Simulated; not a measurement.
## From band curvature to drive current

Plane-wave DFT, PBE, scalar-relativistic PAW potentials, cutoff 420 eV, no spin-orbit coupling; no spin polarisation. Relaxed crystals whose conduction band edge is a single valley at Γ; masses by central differences along the Cartesian axes of the standard setting. A star marks a structure that wasn't matched here to a measured phase, so it may never have been made and needn't be stable; unstarred phases aren't always the most stable ones.

```csv
crystal,gap (eV),gap kind,m_x,m_y,m_z (mₑ)
MgO (Fm-3m),4.46,direct,0.337,0.337,0.337
InP (P6_3mc)*,0.50,direct,0.0468,0.0469,0.0439
ZnO (P6_3mc),0.74,direct,0.137,0.137,0.138
ZnS (F-43m),2.02,direct,0.168,0.168,0.168
AlN (P6_3mc),4.03,direct,0.296,0.296,0.282
BaCu₂Se₂ (I4/mmm),0.47,direct,0.156,0.156,2.9
```

Task: Take a film 5 nm thick, normal along z, current along x, at 300 K. Work out the injection velocity, the density-of-states capacitance and the confinement shift.

Result: For a non-degenerate gas v_T = √(2k_BT/πm_x) = 5.38×10⁶ cm/s ÷ √(m_x/mₑ); one valley with both spins has C_Q = e²√(m_x m_y)/πħ² = 66.9 μF/cm² × √(m_x m_y)/mₑ; hard walls lift the first subband by ħ²π²/(2m_z t²) = 376 meV nm² ÷ (t² m_z/mₑ).
```tsv
crystal	v_T (10⁷ cm/s)	C_Q (μF/cm²)	shift (meV)
MgO (Fm-3m)	0.93	22.5	45
InP (P6_3mc)*	2.49	3.1	343
ZnO (P6_3mc)	1.45	9.2	109
ZnS (F-43m)	1.31	11.2	90
AlN (P6_3mc)	0.99	19.8	53
BaCu₂Se₂ (I4/mmm)	1.36	10.4	5
```

Task: With a gate oxide of 1 nm equivalent thickness (3.45 μF/cm²), which gives the most current per gate overdrive in the ballistic limit?

Result: The gate capacitance is the series value C_G = 1/(1/C_ox + 1/C_Q), and the current goes as C_G v_T: InP (P6_3mc)* 1.00, ZnO (P6_3mc) 0.89, BaCu₂Se₂ (I4/mmm) 0.86, ZnS (F-43m) 0.85, AlN (P6_3mc) 0.71, MgO (Fm-3m) 0.68 (relative). For an isotropic mass C_G v_T peaks where C_Q = C_ox, at about 0.05 mₑ. The lightest mass wins here, since its C_Q of 3.1 μF/cm² costs less than its speed gains. C_Q is the degenerate value and v_T the non-degenerate one; at high drain bias only forward-going states fill, which halves C_Q, while degeneracy raises the velocity, so values within about 10 % of each other aren't ranked. Scattering and the charge centroid are left out, and so are side valleys, which confinement lifts less and can make the lowest. Members with gaps over 3 eV here are hard to dope and contact. Where the shift is under 25 meV (BaCu₂Se₂ (I4/mmm)) higher subbands (the second lies three shifts above the first) fill in part at 300 K, so C_Q is larger than given. Where the shift is over a third of the gap (InP (P6_3mc)*) the band isn't parabolic that far up, so the true shift is smaller and the mass larger. Semilocal functionals give gaps too small and so, as a rule, masses too light.

Cost: about 8.4 core-minutes for the runs cited, on AMD EPYC 9R45 (Zen 5), AMD EPYC 9R14 (Zen 4), Arm Neoverse V1 and other processors (shared hosts).